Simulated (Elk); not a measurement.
Crystal: ZnS.

```
Zn S
1.0
     0.00000    2.70200    2.70200
     2.70200    0.00000    2.70200
     2.70200    2.70200    0.00000
Zn S
1 1
Direct
  0.75000 0.75000 0.75000
  0.00000 0.00000 0.00000
```

Base run:

- Program: Elk 11.2.3 (patched build)
- Functional: TB-mBJ
- Potentials or basis: APW+lo
- rgkmax: 8
- k mesh: 9 × 9 × 9
- Occupations: fermi-dirac, width 0.05 eV
- Spin: no spin polarisation

Its results: band gap on the k mesh 3.75 eV, direct.

The run is repeated on the same cell with these changes: functional from TB-mBJ to PBE; tasks from [0, 21] to [0]. What comes out?

Band gap on the k mesh 2.11 eV, direct.

Caveats: this is a model potential without an energy functional, so only levels have meaning (some runs); an odd mesh through Γ misses points on the zone boundary, where band edges often lie (some runs).

Not every run made on this cell is shown here.

Wall-clock times with 2 atoms in the input: PBE single point, 16 s on 4 threads of Arm Neoverse V2; TB-mBJ band structure, 3 min on 4 threads of Intel Xeon at 2.5 GHz (Skylake/Cascade Lake). This isn't a like-for-like benchmark. The hosts were shared with other jobs.
